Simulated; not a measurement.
The cell comes from COD entry 2105347, which wasn't checked; take it as a given geometry.

Input and log of a run on AgNO$_{3}$: DFT, r2SCAN, all-electron LAPW, scalar-relativistic.

Command: `dft run input.yaml --threads 2 --pin off --max-ram 5120MiB --backend cpu --events-out ev --progress --plain --runs-dir out` The run took about 370 s on 2 threads of a shared machine.

```yaml
crystal:
  lattice:
    - [2.598, 1.4999559994, 2.83]
    - [-2.598, 1.4999559994, 2.83]
    - [0.0, -2.9999119987, 2.83]
  atoms:
    - { symbol: Ag, position: [0.0, 0.0, 0.0] }
    - { symbol: "N", position: [0.4269, 0.4269, 0.4269] }
    - { symbol: O, position: [0.5573, 0.1571, 0.5573] }
    - { symbol: O, position: [0.5573, 0.5573, 0.1571] }
    - { symbol: O, position: [0.1571, 0.5573, 0.5573] }
kpoints:
  mp_grid: { grid: [5, 5, 5] }
  band_path:
    path:
      - [0.0, 0.0, 0.0]
      - [0.5, 0.5, 0.5]
      - [0.6460526831, 0.3539473169, 0.5]
      - [0.5, -0.3539473169, 0.3539473169]
      - [0.5, 0.0, 0.0]
      - [0.0, 0.0, 0.0]
      - [0.4269736585, -0.4269736585, 0.0]
      - [0.5730263415, 0.0, 0.4269736585]
      - [0.5, 0.0, 0.5]
    npoints: 14
scf:
  occupations: { method: fermi_dirac, width: 0.02 }
hamiltonian:
  xc: r2scan
  pseudopotentials: { kind: all_electron, lapw: { basis_error: 0.001 } }
output:
  forces: true
  stress: true
  eigenvalues: true
  populations: true
  dos: { projected: true, de: 0.2, e_range: [-14, 8] }
```

Output:

```
Ag: projections on atomic orbitals take those of the free atom 1s2 2s2 2p6 3s2 3p6 3d10 4s2 4p6 4d10 5s1, of charge +0.00 (hamiltonian.pseudopotentials.projection_atoms)
N: projections on atomic orbitals take those of the free atom 1s2 2s2 2p3, of charge +0.00 (hamiltonian.pseudopotentials.projection_atoms)
O: projections on atomic orbitals take those of the free atom 1s2 2s2 2p4, of charge +0.00 (hamiltonian.pseudopotentials.projection_atoms)
LAPW: plane waves up to 15.007 Å⁻¹, error target 1.0e-3 eV per atom; small_component_spin mean_spin; N in spheres of 0.584 Å, 7 of its electrons in bands, Dirac shells []; O in spheres of 0.616 Å, 8 of its electrons in bands, Dirac shells []; Ag in spheres of 0.783 Å, 37 of its electrons in bands, Dirac shells []
Engine: dft
Pseudopotentials: kind: all_electron
Pseudopotential: Ag, LAPW, valence charge 37, Koelling and Harmon's equation, gaussian nucleus
Pseudopotential: N, LAPW, valence charge 7, Koelling and Harmon's equation, gaussian nucleus
Pseudopotential: O, LAPW, valence charge 8, Koelling and Harmon's equation, gaussian nucleus
Functional definition: r2SCAN
  parameter k0 = 0.174
  parameter k1 = 0.065
  parameter a1 = 4.9479
  exchange = r2scan_x(k0 = k0, k1 = k1, a1 = a1)
  correlation = r2scan_c
Crystal: 5 atoms, lattice volume = 66.169 Å³
Basis set: ecut = 858.0585382988008 eV, 3769 PW (Γ), exchange–correlation at level 3
Bands: 41, of which v1, the nominal top of the filled ones, is band 34 counted from 1 (33 counted from 0)
Symmetry: 6 space group operations
Space group: R3m (ITA 160), of the structure as read, at distance tolerance 4.0e-5 Å
k-points: 19 of 125 (time reversal used)
Non-local potential: Ag, projectors of the file, none
Non-local potential: N, projectors of the file, none
Non-local potential: O, projectors of the file, none
Initial density: superposition of atomic densities (chi_scale 0.1, normalization cell, long waves kept (reshape's long-wave potential 0.07 eV rms))
Initial wavefunctions: plane waves of lowest kinetic energy (no species holds an atomic orbital)
Functional: x = r2scan, c = r2scan; τ floored in thin density (d = 2e-4 eV/Å³)
iter 1 solved again at ethr=1.16e-2 eV; its pass at ethr=1.00e-1 eV (dr2=7.90e0 eV) is discarded
SCF iter   1: F=—  HF=-152312.112596 eV  |F-HF|=—  |Δ(HF+E_count)|=         —  Δρ=1.19e-1  dr2=7.85e0  dr2_τ=4.92e0  ethr=1.16e-2  ⟨swp⟩=2.0  Hψ=5102  notcnv=0
preconditioner: auto → Resta (q_TF=auto, 2.741 Å⁻¹)  ε∞=3.4  [insulator: Δε(μ)=2.961 eV  Ē_g=17.141 eV  σ=0.020 eV  W_gap=1.00  n_scr=20 (ndim 8)  ℏωp=26.6 eV  f_vac=0.204  D(μ)=0.00/eV (n_scr^D=0)  ε∞_Penn≈3.4]
iter 2 solved again at ethr=8.24e-4 eV; its pass at ethr=1.16e-2 eV (dr2=5.60e-1 eV) is discarded
SCF iter   2: F=—  HF=-152309.689498 eV  |F-HF|=—  |Δ(HF+E_count)|=    2.42e0  Δρ=3.74e-2  dr2=5.60e-1  dr2_τ=9.48e-1  ethr=8.24e-4  ⟨swp⟩=2.0  Hψ=4089  notcnv=0
SCF iter   3: F=—  HF=-152309.691129 eV  |F-HF|=—  |Δ(HF+E_count)|=         —  Δρ=2.04e-2  dr2=2.02e-1  dr2_τ=1.30e-1  ethr=8.23e-4  ⟨swp⟩=2.7  Hψ=2066  notcnv=0
the basis was enlarged: its passes take 705.8 KiB over the memory plan, 2 of 2 planned eigensolver slots
SCF iter   4: F=—  HF=-152309.715757 eV  |F-HF|=—  |Δ(HF+E_count)|=   2.46e-2  Δρ=3.35e-3  dr2=5.28e-3  dr2_τ=7.68e-3  ethr=2.97e-4  ⟨swp⟩=3.0  Hψ=2458  notcnv=0
SCF iter   5: F=—  HF=-152309.720711 eV  |F-HF|=—  |Δ(HF+E_count)|=   4.95e-3  Δρ=9.78e-4  dr2=4.45e-4  dr2_τ=1.04e-2  ethr=7.76e-6  ⟨swp⟩=3.0  Hψ=2332  notcnv=0
SCF iter   6: F=—  HF=-152309.721109 eV  |F-HF|=—  |Δ(HF+E_count)|=   3.98e-4  Δρ=4.32e-4  dr2=1.30e-4  dr2_τ=5.86e-3  ethr=6.54e-7  ⟨swp⟩=3.0  Hψ=2253  notcnv=0
SCF iter   7: F=—  HF=-152309.721092 eV  |F-HF|=—  |Δ(HF+E_count)|=   1.73e-5  Δρ=1.26e-4  dr2=7.09e-6  dr2_τ=6.81e-5  ethr=1.91e-7  ⟨swp⟩=3.0  Hψ=2125  notcnv=0
SCF iter   8: F=—  HF=-152309.721098 eV  |F-HF|=—  |Δ(HF+E_count)|=   5.84e-6  Δρ=2.78e-5  dr2=4.82e-7  dr2_τ=4.54e-7  ethr=1.04e-8  ⟨swp⟩=3.0  Hψ=2129  notcnv=0
SCF iter   9: F=-152309.721098 eV  HF=-152309.721098 eV  |F-HF|=8.32e-9  |Δ(HF+E_count)|=   4.81e-7  Δρ=4.38e-6  dr2=1.16e-8  dr2_τ=3.32e-8  ethr=7.09e-10  ⟨swp⟩=3.0  Hψ=2158  notcnv=0
SCF 1 converged in 9 iterations: F = -152309.721098 eV  dr2 = 1.16e-8
NSCF: frozen V_eff on 113 k-points
SCF converged after 9 iterations
Free energy (F): -152309.721098 eV
Harris-Foulkes:  -152309.721098 eV  (|F-HF|=8.32e-9)
Internal energy: -152309.721098 eV  (E = F + TS)
E sigma→0 (E₀):  -152309.721098 eV
Fermi energy:    6.614815 eV
--- Per-component energies (eV) ---
  E_band       = -12517.190022
  E_kinetic    = 158889.133378
  E_xc         = -4978.914693
  E_electrostatic = -306219.939783  (all electrons and nuclei)
  E_smearing   = -0.000000  (= −TS)
  E_closure    = 0.000000  (closes the sum)
  Σ components = -152309.721098   (vs F -152309.721098, Δ=0.00e0)
  Basis errors (estimates in eV, not in F): energy 6.3e-4 per atom: plane waves 5.8e-4 (3.8e-4 summed), levels above the bands 5.4e-256, relativity 5.7e-8, radial functions 4.4e-5, core shells 1.6e-10; eigenvalues (radial functions only) 5.0e-6; not estimated: angular momenta, meshes, grids; target (lapw.basis_error) 1.0e-3; muffin-tin radii N 0.584 Å, O 0.616 Å, Ag 0.783 Å
--- Forces (eV/Å), atoms counted from 1 ---
  atom   1  Ag    -0.00000000     0.00000000     0.01747296
  atom   2  N     -0.00000000    -0.00000000    -0.11030709
  atom   3  O      3.94379715    -2.27695235     0.03093168
  atom   4  O      0.00000000     4.55390469     0.03093168
  atom   5  O     -3.94379715    -2.27695235     0.03093168
  max |Σ_I F_I| component: 3.91e-5 eV/Å
--- Stress (GPa, compression-positive) ---
       15.915369       0.000000       0.000000
        0.000000      15.915369      -0.000000
        0.000000      -0.000000      -2.415879
  P = ⅓ Tr σ = 9.8050 GPa (98.050 kbar)
--- Band table (eV; the first three rows and the last of 19) ---
  k-point 0: bands = ["-681.3506", "-552.4578", "-552.3912", "-552.3912", "-505.7932", "-505.7932", "-505.7932", "-381.8886", "-349.8476", "-349.8323", "-349.8323", "-349.7887", "-349.7887", "-86.1207", "-48.8501", "-48.7939", "-48.7939", "-23.6312", "-17.2030", "-17.2030", "-5.4109", "-3.7800", "-2.8713", "-2.8713", "2.2901", "2.2901", "2.3173", "2.3173", "3.7433", "3.8142", "3.8142", "4.4391", "4.4391", "4.7497", "7.9621", "9.7323", "14.4672", "16.6657", "16.6657", "17.2486", "18.3045"]
  k-point 1: bands = ["-681.3506", "-552.4578", "-552.3912", "-552.3912", "-505.7932", "-505.7932", "-505.7932", "-381.8886", "-349.8476", "-349.8323", "-349.8323", "-349.7887", "-349.7887", "-86.1207", "-48.8502", "-48.7940", "-48.7939", "-23.6223", "-17.2295", "-17.2022", "-5.2474", "-3.8473", "-2.9325", "-2.8313", "2.0076", "2.0838", "2.4505", "2.4508", "3.5424", "3.7251", "3.8602", "4.3483", "4.4375", "5.0006", "8.4610", "9.8482", "13.9875", "15.7188", "16.8861", "17.5350", "18.6546"]
  k-point 2: bands = ["-681.3506", "-552.4578", "-552.3912", "-552.3912", "-505.7932", "-505.7932", "-505.7932", "-381.8886", "-349.8476", "-349.8323", "-349.8323", "-349.7887", "-349.7887", "-86.1206", "-48.8504", "-48.7942", "-48.7938", "-23.6077", "-17.2721", "-17.2008", "-4.9262", "-3.9746", "-3.0675", "-2.7648", "1.5901", "1.9464", "2.4781", "2.6875", "3.1802", "3.7830", "3.9289", "4.1060", "4.5055", "5.2509", "9.2808", "10.3031", "12.4457", "16.4130", "17.2336", "17.2628", "19.0549"]
  k-point 18: bands = ["-681.3506", "-552.4578", "-552.3912", "-552.3912", "-505.7932", "-505.7932", "-505.7932", "-381.8886", "-349.8476", "-349.8323", "-349.8323", "-349.7887", "-349.7887", "-86.1206", "-48.8508", "-48.7942", "-48.7942", "-23.5797", "-17.2614", "-17.2521", "-5.0161", "-4.2871", "-3.0016", "-2.8629", "1.7610", "1.8847", "2.9540", "2.9657", "3.7943", "3.8644", "4.0415", "4.2109", "4.4291", "4.9995", "8.3496", "10.9274", "13.4893", "14.9689", "15.3548", "16.1568", "17.7683"]
--- Löwdin populations: 5 sites ---
  site symbol       q [e]
     0     Ag     46.2496
     1      N      6.1207
     2      O      8.4397
     3      O      8.4397
     4      O      8.4397
  spilling = 0.003983 (of n_electrons = 78.000000)
```
